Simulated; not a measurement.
**AgBr: the effect of target pressure**

Crystal: AgBr.

```
Ag Br
1.0
     0.00000    2.87015    2.87015
     2.87015    0.00000    2.87015
     2.87015    2.87015    0.00000
Ag Br
1 1
Direct
  0.00000 0.00000 0.00000
  0.50000 0.50000 0.50000
```

Alike in all runs:

* Program: an electronic-structure code
* Task: relaxation of cell and atoms
* Functional: PBEsol
* Potentials or basis: all-electron LAPW, scalar-relativistic
* Basis error allowed: 0.001 eV/atom
* k mesh: 8 × 8 × 8
* Occupations: fermi-dirac, width 0.05 eV
* Spin: no spin polarisation

Each run relaxes the cell or the atoms first.

```tsv
target pressure	relaxed volume (Å³/atom)	gap on the mesh (eV)
0 GPa	22.86	0.50
5 GPa	21.13	0.51
10 GPa	?	?
20 GPa	18.42	0.63
30 GPa	17.34	0.65
```

Q: What does the run with target pressure 10 GPa give?

A: Relaxed volume 19.98 Å³/atom; gap on the mesh 0.54 eV.

Worked out: In Murnaghan's law V^(-B') rises as a straight line in P. The other rows fit best with B' = 4.7, V0 = 22.86 Å³/atom and B0 = 53 GPa, which gives 19.97 Å³/atom at 10 GPa, against the run's 19.98. A parabola through the other rows of the gap on the mesh, of slope 0.0065 eV per GPa there, gives 0.56 eV, against the run's 0.54.

Caveats: the volume moved by over 15 % (some runs).

A k mesh can miss the band edges.

Run times: 5 timed runs behind this (PBEsol cell relaxation; inputs of 2 atoms) needed 20 to 38 s of wall time each (median 27 s), on one thread of Intel Xeon Platinum 8375C (Ice Lake). Launch command: `dft run input.yaml --threads 1 --pin off --max-ram 3072MiB --backend cpu --events-out ev --progress --plain --runs-dir out`. The hosts were shared, so the times are rough. The program was a development build.
